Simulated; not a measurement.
BaC2N2O2: Electric field gradients

The cell is a refined structure from the COD whose atoms were relaxed with PBE, the cell held.

Space group P-1 (No. 2); a = 7.0743, b = 7.0882, c = 9.0679 Å, α = 82.15°, β = 75.30°, γ = 60.69°.

```
site  Wyckoff  site symmetry       x       y       z
 Ba1       2i              1  0.3804  0.8088  0.3738
 Ba3       2i              1  0.2623  0.7834  0.8791
  C5       2i              1  0.9457  0.3433  0.7318
  C7       2i              1  0.0942  0.5747  0.6512
  C9       2i              1  0.7283  0.6939  0.6546
 C11       2i              1  0.7103  0.7564  0.0103
 N13       2i              1  0.1257  0.3754  0.7039
 N15       2i              1  0.9020  0.7362  0.6198
 N17       2i              1  0.7413  0.5021  0.7119
 N19       2i              1  0.8125  0.8526  0.9650
 O21       2i              1  0.5357  0.8494  0.6379
 O23       2i              1  0.2627  0.6114  0.6296
 O25       2i              1  0.9593  0.1585  0.7801
 O27       2i              1  0.5993  0.6619  0.0556
```

One atom of each set is listed.

Level of theory: DFT, PBE, plane waves and PAW, scalar-relativistic, 420 eV cutoff, Γ-centred 4×4×3 k-points, Fermi–Dirac smearing 0.02 eV.

Conventions: |V_zz| ≥ |V_yy| ≥ |V_xx|, η = (V_xx − V_yy)/V_zz, C_Q = eQV_zz/h.

135Ba: I = 3/2, Q = 153.0 mb; ¹⁴N: I = 1, Q = 20.44 mb; 17O: I = 5/2, Q = -25.58 mb. Nuclear quadrupole moments: year-2017 set (Pyykkö).

**Question.** What field gradients does the calculation give at each kind of site?

**Answer.** 

```csv
site,atoms,first shell,"V_xx, V_yy, V_zz (10²¹ V/m²)",η,C_Q (MHz)
Ba1,2,"6 O at 2.70–2.98 Å, 3 N at 2.84–2.99 Å","1.33, 8.95, -10.29",0.74,-38.1
Ba3,2,"6 O at 2.68–3.07 Å, 3 N at 2.87–3.06 Å","-0.71, -2.98, 3.68",0.62,13.6
C5,2,"1 O at 1.29 Å, 2 N at 1.36–1.37 Å","-1.18, -1.44, 2.62",0.10,–
C7,2,"1 O at 1.30 Å, 2 N at 1.35 Å","-0.88, -1.67, 2.56",0.31,–
C9,2,"1 O at 1.30 Å, 2 N at 1.35–1.36 Å","-1.05, -1.55, 2.61",0.19,–
C11,2,"1 N at 1.19 Å, 1 O at 1.23 Å, angle 178°","0.99, 1.35, -2.34",0.15,–
N13,2,"2 C at 1.35–1.36 Å, angle 116°; also 1 Ba at 2.99 Å","0.25, 5.17, -5.42",0.91,-2.68
N15,2,"2 C at 1.35–1.36 Å, angle 116°; also 1 Ba at 2.84 Å","-0.008, -5.05, 5.06",1.00,2.50
N17,2,"2 C at 1.35–1.37 Å, angle 116°; also 2 Ba at 2.98–3.06 Å","-0.053, -4.90, 4.95",0.98,2.45
N19,2,1 C at 1.19 Å; also 2 Ba at 2.87–2.88 Å,"0.49, 0.95, -1.44",0.32,-0.710
O21,2,1 C at 1.30 Å; also 3 Ba at 2.68–2.98 Å,"0.26, 11.39, -11.65",0.96,7.21
O23,2,1 C at 1.30 Å; also 3 Ba at 2.70–2.81 Å,"-0.62, -11.21, 11.82",0.90,-7.31
O25,2,1 C at 1.29 Å; also 3 Ba at 2.69–3.07 Å,"0.89, 11.33, -12.22",0.85,7.56
O27,2,1 C at 1.23 Å; also 3 Ba at 2.83–2.96 Å,"-5.59, -5.92, 11.51",0.03,-7.12
```

At C5, C7 and C9 V_zz stands upright on the plane through its three neighbours (within 2°) in each case. At N19 and O27 V_zz points along its bond to C (within 4°) in each case. At C11 V_zz points along the line of its two bonds (within 2°).

C has no stable isotope with a ground-state quadrupole moment in the table, so no C_Q is given.

Without spin–orbit coupling (the program notes it for Ba) the gradients can shift by some per cent, and by up to a factor of two, as the program warns. The database positions were far from equilibrium, so the relaxed structure may not be the compound's real one. Where η is near 1 the sign of V_zz means little.

A run of the calculation behind this (28 atoms in its input) needed 4.8 min of wall time on one thread of Intel Xeon 6975P-C (Granite Rapids), with a peak memory of 1.3 GiB. Command: `dft run input.yaml --threads 1 --pin off --max-ram 3072MiB --backend cpu --events-out ev --progress --plain --runs-dir out`. The host was shared, so the time is rough. The program was a development build.
